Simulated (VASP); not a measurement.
# Na2S (P6_3/mmc) in VASP: single point with PBE

Aim: the single point of Na2S with PBE.

All numbers are computed with VASP 6.6.1; they aren't measurements. Logs are shortened: lines on timing, memory, paths and dates and some standing lists are left out, and cuts for length are marked.

## Step 1: Starting point

It takes space group P6_3/mmc (No. 194, hexagonal). Conventional cell: a = 4.664 Å, b = 4.664 Å, c = 6.636 Å, α = 90.00°, β = 90.00°, γ = 120.00°. Na (site symmetry -6m2) has 3 S at 2.69 Å as nearest neighbours. Na (site symmetry -3m) is surrounded by 8 Na at 3.16 to 3.32 Å and 6 S at 3.16 Å. Around S (site symmetry -6m2) lie 3 Na at 2.69 Å.

The cell comes from a database or a generator and needn't be the stable form of this composition.

## Step 2: Single point, PBE

The input, INCAR:

```
SYSTEM = Na2S
ALGO     = Fast           ! electronic algorithm
EDIFF    = 1E-6           ! SCF threshold, eV
ENCUT    = 520            ! plane-wave cutoff, eV
GGA      = PE             ! functional
ISIF     = 2              ! what is computed and relaxed
ISMEAR   = 0              ! smearing method
LASPH    = .True.         ! aspherical terms in the spheres
LCHARG   = .False.        ! write CHGCAR
LREAL    = .False.        ! projectors in reciprocal space
LWAVE    = .False.        ! write WAVECAR
NBANDS   = 29             ! bands
NELM     = 100            ! most SCF steps
PREC     = Accurate       ! precision mode
SIGMA    = 0.1            ! smearing width, eV
```

The input, KPOINTS:

```
k-points
0
Gamma
  6 6 4
  0 0 0
```

The input, POSCAR:

```
Na2S
1.0
    4.6635340366      0.0000000000      0.0000000000
   -2.3317670183      4.0387389471      0.0000000000
    0.0000000000      0.0000000000      6.6359800000
Na S
4 2
Direct
    0.3333333300      0.6666666700      0.7500000000
    0.6666666700      0.3333333300      0.2500000000
    0.0000000000      0.0000000000      0.5000000000
    0.0000000000      0.0000000000      0.0000000000
    0.3333333300      0.6666666700      0.2500000000
    0.6666666700      0.3333333300      0.7500000000
```

Potentials or basis: VASP PAW PBE potentials, release 64 (Na_pv, S).

The run is started by

```sh
$ cat potpaw_PBE.64/Na_pv/POTCAR potpaw_PBE.64/S/POTCAR > POTCAR
$ mpirun -np 1 vasp_std > vasp.out
```

OUTCAR:

```text
SYSTEM = Na2S
   EDIFF = 1E-6
   ENCUT = 520
   GGA = PE
   ISIF = 2
   ISMEAR = 0
   LASPH = .True.
   LREAL = .False.
   NELM = 100
   PREC = Accurate

 ion  position               nearest neighbor table
   1  0.333  0.667  0.750-   6 2.69   6 2.69   6 2.69
   2  0.667  0.333  0.250-   5 2.69   5 2.69   5 2.69
   3  0.000  0.000  0.500-
   4  0.000  0.000  0.000-
   5  0.333  0.667  0.250-   2 2.69   2 2.69   2 2.69
   6  0.667  0.333  0.750-   1 2.69   1 2.69   1 2.69

  LATTYP: Found a hexagonal cell.
 ALAT       =     4.6635340366
 C/A-ratio  =     1.4229509097

  Lattice vectors:

 A1 = (   4.6635340366,   0.0000000000,   0.0000000000)
 A2 = (  -2.3317670183,   4.0387389471,   0.0000000000)
 A3 = (   0.0000000000,   0.0000000000,   6.6359800000)

Analysis of symmetry for initial positions (statically):
=====================================================================
 Subroutine PRICEL returns:
 Original cell was already a primitive cell.

 Routine SETGRP: Setting up the symmetry group for a
 hexagonal supercell.

 Subroutine GETGRP returns: Found 24 space group operations
 (whereof 12 operations were pure point group operations)
 out of a pool of 24 trial point group operations.

The static configuration has the point symmetry D_3d.
 The point group associated with its full space group is D_6h.

Analysis of symmetry for dynamics (positions and initial velocities):
=====================================================================
 Subroutine PRICEL returns:
 Original cell was already a primitive cell.

 Routine SETGRP: Setting up the symmetry group for a
 hexagonal supercell.

 Subroutine GETGRP returns: Found 24 space group operations
 (whereof 12 operations were pure point group operations)
 out of a pool of 24 trial point group operations.

The dynamic configuration has the point symmetry D_3d.
 The point group associated with its full space group is D_6h.

 Subroutine INISYM returns: Found 24 space group operations
 (whereof 12 operations are pure point group operations),
 and found     1 'primitive' translations

----------------------------------------------------------------------------------------

                                     Primitive cell

  volume of cell :     124.9873

  direct lattice vectors                    reciprocal lattice vectors
     4.663534037  0.000000000  0.000000000     0.214429656  0.123801020  0.000000000
    -2.331767018  4.038738947  0.000000000     0.000000000  0.247602039  0.000000000
     0.000000000  0.000000000  6.635980000     0.000000000  0.000000000  0.150693643

  length of vectors
     4.663534037  4.663534037  6.635980000     0.247602039  0.247602039  0.150693643

  position of ions in fractional coordinates (direct lattice)
     0.333333330  0.666666670  0.750000000
     0.666666670  0.333333330  0.250000000
     0.000000000  0.000000000  0.500000000
     0.000000000  0.000000000  0.000000000
     0.333333330  0.666666670  0.250000000
     0.666666670  0.333333330  0.750000000

  ion indices of the primitive-cell ions
   primitive index   ion index
                 1           1
                 2           2
                 3           3
                 4           4
                 5           5
                 6           6

----------------------------------------------------------------------------------------

 KPOINTS: k-points

Automatic generation of k-mesh.
 Grid dimensions read from file:
 generate k-points for:    6    6    4

 Generating k-lattice:

  Cartesian coordinates                     Fractional coordinates (reciprocal lattice)
     0.035738276  0.020633503  0.000000000     0.166666667  0.000000000  0.000000000
     0.000000000  0.041267007  0.000000000     0.000000000  0.166666667  0.000000000
     0.000000000  0.000000000  0.037673411     0.000000000  0.000000000  0.250000000

  Length of vectors
     0.041267007  0.041267007  0.037673411

  Shift w.r.t. Gamma in fractional coordinates (k-lattice)
     0.000000000  0.000000000  0.000000000

 Subroutine IBZKPT returns following result:
 ===========================================

 Found     21 irreducible k-points:

 Following reciprocal coordinates:
            Coordinates               Weight
  0.000000  0.000000  0.000000      1.000000
  0.166667  0.000000  0.000000      6.000000
  0.333333  0.000000  0.000000      6.000000
  0.500000  0.000000  0.000000      3.000000
  0.166667  0.166667  0.000000      6.000000
  0.333333  0.166667  0.000000     12.000000
[... 13 lines left out ...]
  0.333333  0.166667  0.500000     12.000000
  0.333333  0.333333  0.500000      2.000000
   k-points           NKPTS =     21   k-points in BZ     NKDIM =     21   number of bands    NBANDS=     29
   number of dos      NEDOS =    301   number of ions     NIONS =      6
   total plane-waves  NPLWV =  64800
   dimension x,y,z NGX =    36 NGY =   36 NGZ =   50
   dimension x,y,z NGXF=    72 NGYF=   72 NGZF=  100
   ions per type =               4   2
   NGX,Y,Z   is equivalent  to a cutoff of  12.83, 12.83, 12.53 a.u.
   NGXF,Y,Z  is equivalent  to a cutoff of  25.67, 25.67, 25.05 a.u.
 SYSTEM =  Na2S
   PREC   = accura    normal or accurate (medium, high low for compatibility)
   ISTART =      0    job   : 0-new  1-cont  2-samecut
   ICHARG =      2    charge: 1-file 2-atom 10-const
   ISPIN  =      1    spin polarized calculation?
   LNONCOLLINEAR =      F non collinear calculations
   LSORBIT =      F    spin-orbit coupling
   LASPH  =      T    aspherical Exc in radial PAW
   ENCUT  =  520.0 eV  38.22 Ry    6.18 a.u.   8.67  8.67 12.34*2*pi/ulx,y,z
   NELM   =    100;   NELMIN=  2; NELMDL= -5     # of ELM steps
   EDIFF  = 0.1E-05   stopping-criterion for ELM
   LREAL  =      F    real-space projection
   EDIFFG = 0.1E-04   stopping-criterion for IOM
   NSW    =      0    number of steps for IOM
   IBRION =     -1    ionic relax: 0-MD 1-quasi-New 2-CG
   NFREE  =      0    steps in history (QN), initial steepest desc. (CG)
   ISIF   =      2    stress and relaxation
   ISYM   =      2    0-nonsym 1-usesym 2-fastsym
   POTIM  = 0.5000    time-step for ionic-motion
   TEBEG  =    0.0;   TEEND  =   0.0 temperature during run
   PSTRESS=    0.0 pullay stress
   NELECT =      40.0000    total number of electrons
   NUPDOWN=      -1.0000    fix difference up-down
   EMIN   =  10.00;   EMAX   =-10.00  energy-range for DOS
   EFERMI =   0.00;   METHOD = LEGACY
   ISMEAR =     0;   SIGMA  =   0.10  broadening in eV -4-tet -1-fermi 0-gaus
   EFERMI_NEDOS =   21; number of points for ismear=-14 and -15
   IALGO  =     68    algorithm
   IMIX   =      4    mixing-type and parameters
     AMIX     =   0.40;   BMIX     =  1.00
     AMIX_MAG =   1.60;   BMIX_MAG =  1.00
  volume/ion in A,a.u.               =      20.83       140.58
  Fermi-wavevector in a.u.,A,eV,Ry     =   1.119798  2.116110 17.060977  1.253946
  Thomas-Fermi vector in A             =   2.256439
   LORBIT       =      0    0 simple, 1 ext, 2 COOP (PROOUT), +10 PAW based schemes
   GGA     = PE    functional components
   LHFCALC =     F    Hartree Fock is set to
   AEXX    =    0.0000 exact exchange contribution
   IVDW    =     0    specifies the selected vdW correction
   LEPSILON=     F    determine dielectric tensor
   LRPA    =     F    only Hartree local field effects (RPA)
 non-spin polarized calculation
 RMM-DIIS sequential band-by-band and
 Gauss-broadening in eV      SIGMA  =   0.10
  energy-cutoff  :      520.00
  volume of cell :      124.99
 maximum number of plane-waves:      3387
 NGX is ok and might be reduce to    36
   NGX = 17   NGY = 17   NGZ = 25

 number of electron      39.9999975 magnetization

 Free energy of the ion-electron system (eV)
  ---------------------------------------------------
  ext. energy  EPLUGINS =         0.00000000
  ---------------------------------------------------
  free energy    TOTEN  =       -19.33330642 eV

  energy without entropy =      -19.33330642  energy(sigma->0) =      -19.33330642

 E-fermi :   1.9892     XC(G=0):  -8.4422

 val. band max:        1.5498790407   @ k =   0.0000   0.0000   0.0000
 cond. band min:       3.2319726134   @ k =   0.0000   0.0000   0.0000
 fundamental gap:      1.6820935727
 Fermi energy:         1.9892268300

 k-point     1 :       0.0000    0.0000    0.0000
  band No.  band energies     occupation
      1     -22.1317      2.00000
      2     -22.0710      2.00000
      3     -22.0584      2.00000
      4     -22.0584      2.00000
      5     -22.0495      2.00000
      6     -22.0495      2.00000
[... 21 lines left out ...]
     28       8.9671      0.00000
     29       9.2189      0.00000

 k-point     2 :       0.1667    0.0000    0.0000
  band No.  band energies     occupation
      1     -22.1321      2.00000
      2     -22.0708      2.00000
      3     -22.0590      2.00000
      4     -22.0589      2.00000
      5     -22.0508      2.00000
      6     -22.0496      2.00000
[... 21 lines left out ...]
     28       9.0160      0.00000
     29       9.0705      0.00000

 k-point     3 :       0.3333    0.0000    0.0000
  band No.  band energies     occupation
      1     -22.1330      2.00000
      2     -22.0703      2.00000
      3     -22.0601      2.00000
      4     -22.0600      2.00000
      5     -22.0533      2.00000
      6     -22.0499      2.00000
[... 21 lines left out ...]
     28       9.3309      0.00000
     29      10.2469      0.00000

 k-point     4 :       0.5000    0.0000    0.0000
  band No.  band energies     occupation
      1     -22.1334      2.00000
      2     -22.0701      2.00000
      3     -22.0607      2.00000
      4     -22.0606      2.00000
      5     -22.0545      2.00000
      6     -22.0501      2.00000
[... 501 lines left out ...]
     28       8.7424      0.00000
     29      10.3559      0.00000

 k-point    20 :       0.3333    0.1667    0.5000
  band No.  band energies     occupation
      1     -22.1019      2.00000
      2     -22.1019      2.00000
      3     -22.0581      2.00000
      4     -22.0581      2.00000
      5     -22.0550      2.00000
      6     -22.0550      2.00000
[... 21 lines left out ...]
     28       8.9872      0.00000
     29      10.5683      0.00000

 k-point    21 :       0.3333    0.3333    0.5000
  band No.  band energies     occupation
      1     -22.1019      2.00000
      2     -22.1019      2.00000
      3     -22.0588      2.00000
      4     -22.0588      2.00000
      5     -22.0549      2.00000
      6     -22.0549      2.00000
[... 21 lines left out ...]
     28       8.7621      0.00000
     29       9.9544      0.00000

------------------------ aborting loop because EDIFF is reached ----------------------------------------

  FORCE on cell =-STRESS in cart. coord.  units (eV):
  Direction    XX          YY          ZZ          XY          YZ          ZX
  --------------------------------------------------------------------------------------
  -------------------------------------------------------------------------------------
  Total        0.0033634      0.0033634     -0.0209984      0.0000000      0.0000000      0.0000000
  in kB        0.0431143      0.0431143     -0.2691731      0.0000000      0.0000000      0.0000000
  external PRESSURE =      -0.0609815 kB  Pullay stress =       0.0000000 kB

 VOLUME and BASIS-vectors are now :
 -----------------------------------------------------------------------------
  energy-cutoff  :      520.00
  volume of cell :      124.99
      direct lattice vectors                 reciprocal lattice vectors
     4.663534037  0.000000000  0.000000000     0.214429656  0.123801020  0.000000000
    -2.331767018  4.038738947  0.000000000     0.000000000  0.247602039  0.000000000
     0.000000000  0.000000000  6.635980000     0.000000000  0.000000000  0.150693643

 POSITION                                       TOTAL-FORCE (eV/Angst)
 -----------------------------------------------------------------------------------
     -0.00000      2.69249      4.97698         0.000000      0.000000      0.000000
      2.33177      1.34625      1.65899        -0.000000     -0.000000      0.000000
      0.00000      0.00000      3.31799         0.000000      0.000000      0.000000
      0.00000      0.00000      0.00000         0.000000      0.000000      0.000000
     -0.00000      2.69249      1.65899        -0.000000      0.000000      0.000000
      2.33177      1.34625      4.97698         0.000000     -0.000000      0.000000
 -----------------------------------------------------------------------------------
    total drift:                               -0.000004      0.000002     -0.000000

  FREE ENERGIE OF THE ION-ELECTRON SYSTEM (eV)
  ---------------------------------------------------
  free  energy   TOTEN  =       -19.3333064221 eV

  energy  without entropy=      -19.3333064221  energy(sigma->0) =      -19.33330642
```

It took 66 s on 1 thread of Intel Xeon Platinum 8259CL at 2.50GHz (Skylake/Cascade Lake), shared host; peak memory 0.24 GiB.

Results:

| Property | Result |
| --- | --- |
| Free energy | -19.3333 eV |
| Pressure | 0.0 GPa |
| Band gap on the k mesh | 1.68 eV, direct |

PBE gaps usually lie below the measured ones, often by a third to a half.
